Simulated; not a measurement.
Input, command and steps of a relaxation.

```yaml
crystal:
  lattice:
    - [3.8876750244, -6.7336506654, 6.3807248229]
    - [3.8876750243, 6.7336506654, 6.3807248229]
    - [-7.7753500486, -1.0e-10, 6.3807248229]
  atoms:
    - { symbol: Fe, position: [0.3333478968, 0.1666812301, 0.5000145634], spin: 4.0 }
    - { symbol: Al, position: [0.6666812301, 0.5000145634, 0.8333478968] }
    - { symbol: Al, position: [1.45634e-05, 0.3333478968, 0.6666812301] }
    - { symbol: Al, position: [0.5000145634, 0.3333478968, 0.1666812301] }
    - { symbol: Al, position: [0.8333478968, 0.1666812301, 1.45634e-05] }
    - { symbol: Al, position: [0.1666812301, 0.5000145634, 0.3333478968] }
    - { symbol: Al, position: [0.5000145634, 0.8333478968, 0.6666812301] }
    - { symbol: Al, position: [0.8333478968, 0.6666812301, 0.5000145634] }
    - { symbol: Al, position: [0.1666812301, 1.45634e-05, 0.8333478968] }
    - { symbol: Al, position: [0.3333478968, 0.6666812301, 1.45634e-05] }
    - { symbol: Al, position: [0.6666812301, 1.45634e-05, 0.3333478968] }
    - { symbol: Al, position: [1.45634e-05, 0.8333478968, 0.1666812301] }
    - { symbol: Al, position: [0.6666812301, 0.3333478968, 0.5000145634] }
    - { symbol: Al, position: [1.45634e-05, 0.6666812301, 0.8333478968] }
    - { symbol: Al, position: [0.3333478968, 0.5000145634, 0.6666812301] }
    - { symbol: Al, position: [0.8333478968, 0.5000145634, 0.1666812301] }
    - { symbol: Al, position: [0.1666812301, 0.3333478968, 1.45634e-05] }
    - { symbol: Al, position: [0.5000145634, 0.6666812301, 0.3333478968] }
    - { symbol: Al, position: [0.8333478968, 1.45634e-05, 0.6666812301] }
    - { symbol: Al, position: [0.1666812301, 0.8333478968, 0.5000145634] }
    - { symbol: Al, position: [0.5000145634, 0.1666812301, 0.8333478968] }
    - { symbol: Al, position: [0.6666812301, 0.8333478968, 1.45634e-05] }
    - { symbol: Al, position: [1.45634e-05, 0.1666812301, 0.3333478968] }
    - { symbol: Al, position: [0.3333478968, 1.45634e-05, 0.1666812301] }
    - { symbol: P, position: [0.4583187699, 0.2916521032, 0.6249854366] }
    - { symbol: P, position: [0.7916521032, 0.6249854366, 0.9583187699] }
    - { symbol: P, position: [0.1249854366, 0.4583187699, 0.7916521032] }
    - { symbol: P, position: [0.6249854366, 0.4583187699, 0.2916521032] }
    - { symbol: P, position: [0.9583187699, 0.2916521032, 0.1249854366] }
    - { symbol: P, position: [0.2916521032, 0.6249854366, 0.4583187699] }
    - { symbol: P, position: [0.6249854366, 0.9583187699, 0.7916521032] }
    - { symbol: P, position: [0.9583187699, 0.7916521032, 0.6249854366] }
    - { symbol: P, position: [0.2916521032, 0.1249854366, 0.9583187699] }
    - { symbol: P, position: [0.4583187699, 0.7916521032, 0.1249854366] }
    - { symbol: P, position: [0.7916521032, 0.1249854366, 0.4583187699] }
    - { symbol: P, position: [0.1249854366, 0.9583187699, 0.2916521032] }
    - { symbol: P, position: [0.7916521032, 0.4583187699, 0.6249854366] }
    - { symbol: P, position: [0.1249854366, 0.7916521032, 0.9583187699] }
    - { symbol: P, position: [0.4583187699, 0.6249854366, 0.7916521032] }
    - { symbol: P, position: [0.9583187699, 0.6249854366, 0.2916521032] }
    - { symbol: P, position: [0.2916521032, 0.4583187699, 0.1249854366] }
    - { symbol: P, position: [0.6249854366, 0.7916521032, 0.4583187699] }
    - { symbol: P, position: [0.9583187699, 0.1249854366, 0.7916521032] }
    - { symbol: P, position: [0.2916521032, 0.9583187699, 0.6249854366] }
    - { symbol: P, position: [0.6249854366, 0.2916521032, 0.9583187699] }
    - { symbol: P, position: [0.7916521032, 0.9583187699, 0.1249854366] }
    - { symbol: P, position: [0.1249854366, 0.2916521032, 0.4583187699] }
    - { symbol: P, position: [0.4583187699, 0.1249854366, 0.2916521032] }
  host:
    lattice:
      - [3.8876750243, 0.0, 0.0]
      - [-1.9438375122, 3.3668253327, 0.0]
      - [0.0, 0.0, 6.3807248229]
    atoms:
      - { symbol: Al, position: [0.3333333333, 0.6666666667, 4.36903e-05] }
      - { symbol: Al, position: [0.6666666667, 0.3333333333, 0.5000436903] }
      - { symbol: P, position: [0.3333333333, 0.6666666667, 0.3749563097] }
      - { symbol: P, position: [0.6666666667, 0.3333333333, 0.8749563097] }
basis:
  ecutwfc: 420
  xc_grid: 2
kpoints:
  mp_grid: { grid: [2, 2, 2], shift: [0.0, 0.0, 0.0] }
hamiltonian:
  xc: pbe
scf:
  occupations: { method: gaussian, width: 0.01 }
output:
  forces: true
  stress: false
  eigenvalues: true
  populations: true
  charged_corrections:
    defect_position: [0.3333479, 0.16668123, 0.50001456]
    epsilon: [[10.2218, 0.0, 0.0], [0.0, 10.2218, 0.0], [0.0, 0.0, 10.9909]]
  write_density: true
  write_potential: true
  elf: true
  volumetric_format: npy
magnetization:
  spin_polarized: true
relax:
  adjacent_minimum: "off"
  f_tol: 0.025
  max_steps: 45
```

```bash
dft run input.yaml --threads 4 --pin off --max-ram 8192MiB --backend cpu --events-out ev --progress --plain --runs-dir out
```

These are results of DFT PBE, scalar-relativistic, plane waves, PAW, not measurements.

The cell holds a point defect: Fe on a Al site (b), neutral.

Of 4 frames 3 are shown, positions in Å and forces in eV/Å; the SCF threshold varies from step to step.

```xyz
48
Lattice="3.8877 -6.7337 6.3807 3.8877 6.7337 6.3807 -7.7754 0.0000 6.3807" Properties=species:S:1:pos:R:3:forces:R:3 pbc="T T T" step=1 free_energy_over_end_meV_per_atom=0.56
Fe   -1.9438   -1.1223    6.3810    0.0000    0.0000    0.0666
Al   -1.9438   -1.1223   12.7617    0.0000    0.0000   -0.0019
Al   -3.8877    2.2445    6.3810    0.0064   -0.0208    0.0120
Al    1.9438   -1.1223    6.3810   -0.0212    0.0049    0.0120
Al    3.8877   -4.4891    6.3810   -0.0031   -0.0032    0.0008
Al    0.0000    2.2445    6.3810   -0.0057   -0.0182    0.0065
Al    0.0000    2.2445   12.7617    0.0148    0.0160    0.0120
Al    1.9438   -1.1223   12.7617    0.0043   -0.0011    0.0008
Al   -5.8315   -1.1223    6.3810    0.0187    0.0042    0.0065
Al    3.8877    2.2445    6.3810   -0.0012    0.0043    0.0008
Al    0.0000   -4.4891    6.3810   -0.0130    0.0141    0.0065
Al    1.9438    5.6114    6.3810    0.0000    0.0000    0.0297
Al    0.0000   -2.2445    9.5714    0.0095   -0.0064   -0.0046
Al   -3.8877    4.4891    9.5714    0.0077   -0.0052    0.0042
Al   -1.9438    1.1223    9.5714    0.0008    0.0115   -0.0046
Al    3.8877   -2.2445    9.5714   -0.0083   -0.0041    0.0042
Al    1.9438    1.1223    3.1906    0.0043   -0.0010   -0.0008
Al    1.9438    1.1223    9.5714   -0.0030   -0.0032   -0.0008
Al   -1.9438   -5.6114    9.5714   -0.0013    0.0042   -0.0008
Al    0.0000    4.4891    9.5714   -0.0083   -0.0065    0.0184
Al   -3.8877   -2.2445    9.5714   -0.0103   -0.0051   -0.0046
Al    5.8315    1.1223    9.5714    0.0006    0.0093    0.0042
Al   -1.9438    1.1223    3.1906   -0.0015    0.0104    0.0184
Al    0.0000   -2.2445    3.1906    0.0097   -0.0039    0.0184
P    -1.9438   -1.1223    8.7732    0.0000    0.0000   -0.3922
P    -1.9438   -1.1223   15.1539    0.0000    0.0000   -0.0046
P    -3.8877    2.2445    8.7732    0.0007    0.0009   -0.0073
P     1.9438   -1.1223    8.7732    0.0004   -0.0011   -0.0073
P     3.8877   -4.4891    8.7732    0.0105    0.0014    0.0002
P     0.0000    2.2445    8.7732    0.0014   -0.0077   -0.0012
P     0.0000    2.2445   15.1539   -0.0012    0.0002   -0.0073
P     1.9438   -1.1223   15.1539   -0.0065    0.0084    0.0002
P    -5.8315   -1.1223    8.7732    0.0060    0.0050   -0.0012
P     3.8877    2.2445    8.7732   -0.0041   -0.0098    0.0002
P     0.0000   -4.4891    8.7732   -0.0073    0.0027   -0.0012
P     1.9438    5.6114    8.7732    0.0000    0.0000   -0.0319
P     0.0000   -2.2445   11.9636    0.0016    0.0140    0.0089
P    -3.8877    4.4891   11.9636   -0.0138   -0.0059   -0.0130
P    -1.9438    1.1223   11.9636   -0.0129   -0.0056    0.0089
P     3.8877   -2.2445   11.9636    0.0018    0.0149   -0.0130
P     1.9438    1.1223    5.5829   -0.0021   -0.0018   -0.0081
P     1.9438    1.1223   11.9636   -0.0005    0.0027   -0.0081
P    -1.9438   -5.6114   11.9636    0.0026   -0.0009   -0.0081
P     0.0000    4.4891   11.9636    0.2487    0.1449    0.0954
P    -3.8877   -2.2445   11.9636    0.0113   -0.0084    0.0089
P     5.8315    1.1223   11.9636    0.0120   -0.0090   -0.0130
P    -1.9438    1.1223    5.5829    0.0012   -0.2878    0.0954
P     0.0000   -2.2445    5.5829   -0.2498    0.1429    0.0954
48
Lattice="3.8877 -6.7337 6.3807 3.8877 6.7337 6.3807 -7.7754 0.0000 6.3807" Properties=species:S:1:pos:R:3:forces:R:3 pbc="T T T" step=2 free_energy_over_end_meV_per_atom=0.07
Fe   -1.9438   -1.1223    6.3841    0.0000    0.0000    0.0384
Al   -1.9438   -1.1223   12.7595    0.0000    0.0000    0.0161
Al   -3.8827    2.2384    6.3800   -0.0114    0.0012    0.0044
Al    1.9360   -1.1235    6.3800    0.0068    0.0093    0.0044
Al    3.8871   -4.4896    6.3807   -0.0020   -0.0057   -0.0006
Al   -0.0040    2.2383    6.3814    0.0082    0.0085    0.0013
Al    0.0028    2.2520   12.7607    0.0047   -0.0105    0.0044
Al    1.9446   -1.1225   12.7615    0.0059    0.0011   -0.0006
Al   -5.8241   -1.1227    6.3814   -0.0115    0.0029    0.0013
Al    3.8875    2.2453    6.3807   -0.0039    0.0046   -0.0006
Al   -0.0034   -4.4825    6.3814    0.0033   -0.0114    0.0013
Al    1.9438    5.6114    6.3838    0.0000    0.0000    0.0209
Al   -0.0044   -2.2426    9.5671    0.0166   -0.0097    0.0115
Al   -3.8865    4.4884    9.5712    0.0012    0.0030    0.0022
Al   -1.9433    1.1175    9.5671    0.0001    0.0193    0.0115
Al    3.8865   -2.2452    9.5712    0.0020   -0.0025    0.0022
Al    1.9450    1.1222    3.1900    0.0010    0.0011   -0.0017
Al    1.9431    1.1213    9.5707    0.0004   -0.0014   -0.0017
Al   -1.9444   -5.6103    9.5707   -0.0015    0.0004   -0.0017
Al    0.0011    4.4890    9.5784   -0.0043    0.0008   -0.0065
Al   -3.8838   -2.2417    9.5671   -0.0167   -0.0096    0.0115
Al    5.8315    1.1236    9.5712   -0.0032   -0.0005    0.0022
Al   -1.9445    1.1214    3.1976    0.0029    0.0033   -0.0065
Al   -0.0004   -2.2436    3.1976    0.0014   -0.0042   -0.0065
P    -1.9438   -1.1223    8.7451    0.0000    0.0000   -0.1516
P    -1.9438   -1.1223   15.1530    0.0000    0.0000   -0.0018
P    -3.8861    2.2436    8.7717   -0.0015    0.0025   -0.0005
P     1.9422   -1.1232    8.7717    0.0029    0.0001   -0.0005
P     3.8871   -4.4906    8.7741    0.0032    0.0049    0.0042
P    -0.0004    2.2446    8.7740   -0.0007   -0.0028    0.0065
P     0.0001    2.2465   15.1524   -0.0014   -0.0026   -0.0005
P     1.9454   -1.1220   15.1548   -0.0058    0.0003    0.0042
P    -5.8313   -1.1226    8.7740    0.0027    0.0008    0.0065
P     3.8866    2.2458    8.7741    0.0026   -0.0052    0.0042
P     0.0002   -4.4888    8.7740   -0.0020    0.0020    0.0065
P     1.9438    5.6114    8.7750    0.0000    0.0000   -0.0292
P     0.0007   -2.2469   11.9623   -0.0027    0.0087   -0.0071
P    -3.8857    4.4910   11.9640    0.0026   -0.0101   -0.0109
P    -1.9421    1.1241   11.9623   -0.0062   -0.0067   -0.0071
P     3.8884   -2.2472   11.9640   -0.0100    0.0028   -0.0109
P     1.9429    1.1215    5.5822    0.0013    0.0005   -0.0013
P     1.9436    1.1235   11.9629   -0.0002   -0.0014   -0.0013
P    -1.9427   -5.6118   11.9629   -0.0011    0.0009   -0.0013
P     0.0200    4.5014   11.9719    0.0962    0.0544    0.0342
P    -3.8901   -2.2440   11.9623    0.0089   -0.0021   -0.0071
P     5.8289    1.1230   11.9640    0.0075    0.0073   -0.0109
P    -1.9432    1.0988    5.5912   -0.0010   -0.1105    0.0342
P    -0.0207   -2.2334    5.5912   -0.0952    0.0561    0.0342
48
Lattice="3.8877 -6.7337 6.3807 3.8877 6.7337 6.3807 -7.7754 0.0000 6.3807" Properties=species:S:1:pos:R:3:forces:R:3 pbc="T T T" step=4 free_energy_over_end_meV_per_atom=0.00
Fe   -1.9438   -1.1223    6.3893    0.0000    0.0000    0.0059
Al   -1.9438   -1.1223   12.7622    0.0000    0.0000    0.0012
Al   -3.8824    2.2369    6.3789   -0.0006    0.0006   -0.0025
Al    1.9345   -1.1230    6.3789    0.0008    0.0002   -0.0025
Al    3.8875   -4.4900    6.3809    0.0003   -0.0021   -0.0010
Al   -0.0061    2.2376    6.3819    0.0003    0.0025   -0.0006
Al    0.0040    2.2529   12.7596   -0.0003   -0.0008   -0.0025
Al    1.9447   -1.1220   12.7616    0.0016    0.0013   -0.0010
Al   -5.8225   -1.1241    6.3819   -0.0023   -0.0010   -0.0006
Al    3.8870    2.2452    6.3809   -0.0020    0.0007   -0.0010
Al   -0.0029   -4.4803    6.3819    0.0020   -0.0015   -0.0006
Al    1.9438    5.6114    6.3821    0.0000    0.0000    0.0048
Al   -0.0043   -2.2420    9.5661    0.0019   -0.0012    0.0030
Al   -3.8862    4.4887    9.5708    0.0030   -0.0018    0.0007
Al   -1.9439    1.1173    9.5661    0.0001    0.0022    0.0030
Al    3.8866   -2.2456    9.5708   -0.0030   -0.0017    0.0007
Al    1.9454    1.1222    3.1897    0.0012    0.0001   -0.0001
Al    1.9430    1.1209    9.5704   -0.0005   -0.0011   -0.0001
Al   -1.9446   -5.6100    9.5704   -0.0007    0.0010   -0.0001
Al    0.0020    4.4905    9.5804    0.0005    0.0003   -0.0001
Al   -3.8834   -2.2421    9.5661   -0.0019   -0.0010    0.0030
Al    5.8311    1.1238    9.5708    0.0000    0.0034    0.0007
Al   -1.9436    1.1198    3.1997    0.0000   -0.0005   -0.0001
Al   -0.0023   -2.2435    3.1997   -0.0005    0.0003   -0.0001
P    -1.9438   -1.1223    8.7318    0.0000    0.0000    0.0014
P    -1.9438   -1.1223   15.1543    0.0000    0.0000   -0.0025
P    -3.8863    2.2441    8.7707   -0.0003    0.0003   -0.0001
P     1.9428   -1.1232    8.7707    0.0004    0.0001   -0.0001
P     3.8873   -4.4908    8.7748   -0.0013    0.0012    0.0004
P    -0.0007    2.2454    8.7755   -0.0001    0.0000    0.0020
P    -0.0003    2.2459   15.1514   -0.0001   -0.0004   -0.0001
P     1.9454   -1.1218   15.1556   -0.0004   -0.0018    0.0004
P    -5.8319   -1.1234    8.7755    0.0000   -0.0001    0.0020
P     3.8864    2.2457    8.7748    0.0017    0.0006    0.0004
P     0.0011   -4.4889    8.7755    0.0001    0.0001    0.0020
P     1.9438    5.6114    8.7707    0.0000    0.0000   -0.0031
P     0.0003   -2.2463   11.9615    0.0004   -0.0011   -0.0022
P    -3.8847    4.4898   11.9626    0.0036   -0.0003    0.0000
P    -1.9425    1.1234   11.9615    0.0007    0.0009   -0.0022
P     3.8868   -2.2475   11.9626   -0.0020   -0.0030    0.0000
P     1.9419    1.1223    5.5818    0.0027    0.0002    0.0020
P     1.9448    1.1239   11.9626   -0.0012   -0.0025    0.0020
P    -1.9429   -5.6130   11.9626   -0.0015    0.0023    0.0020
P     0.0316    4.5076   11.9767   -0.0012    0.0001   -0.0040
P    -3.8893   -2.2439   11.9615   -0.0011    0.0002   -0.0022
P     5.8294    1.1245   11.9626   -0.0015    0.0033    0.0000
P    -1.9436    1.0856    5.5960    0.0007    0.0009   -0.0040
P    -0.0319   -2.2265    5.5960    0.0005   -0.0011   -0.0040
```

The run took 73 s on 4 threads of Intel(R) Xeon(R) Platinum 8559C (Emerald Rapids), on a shared host, peak memory 3.7 GiB.

Only parallel moments were tried here.